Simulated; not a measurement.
CuPd (Skaergaardite), 2 atoms in the cell. It takes space group Pm-3m (No. 221, cubic). The conventional cell has a = 2.988 Å, b = 2.988 Å, c = 2.988 Å, α = 90.00°, β = 90.00°, γ = 90.00°. Around Pd (site symmetry m-3m) lie 8 Cu at 2.59 Å. Around Cu (site symmetry m-3m) lie 8 Pd at 2.59 Å. 

* Program: an electronic-structure code
* Task: relaxation of cell and atoms
* Functional: PBE
* Dispersion: D3(BJ)
* Potentials or basis: built-in PAW
* Cutoff: 420 eV (not typed: the program's choice for these potentials)
* k mesh: 9 × 9 × 9
* Occupations: fermi-dirac, width 0.05 eV
* Spin: no spin polarisation

Potentials or basis: built-in PAW.

Command:

```bash
$ dft run input.yaml --threads 2 --pin off --max-ram 5632MiB --backend cpu --events-out ev --progress --plain --runs-dir out
```

Hardware: 2 threads of Intel(R) Xeon(R) Platinum 8375C CPU @ 2.90GHz (Ice Lake), on a shared host.

**Question.** How long does it take, and how much memory?

**Answer.** Run time: 4.2 s on 2 threads of Intel(R) Xeon(R) Platinum 8375C CPU @ 2.90GHz (Ice Lake) (shared host), peak memory 0.36 GiB. Counts: scf iterations 24, plane waves 485, k points 35, bands 23, ion steps 4.
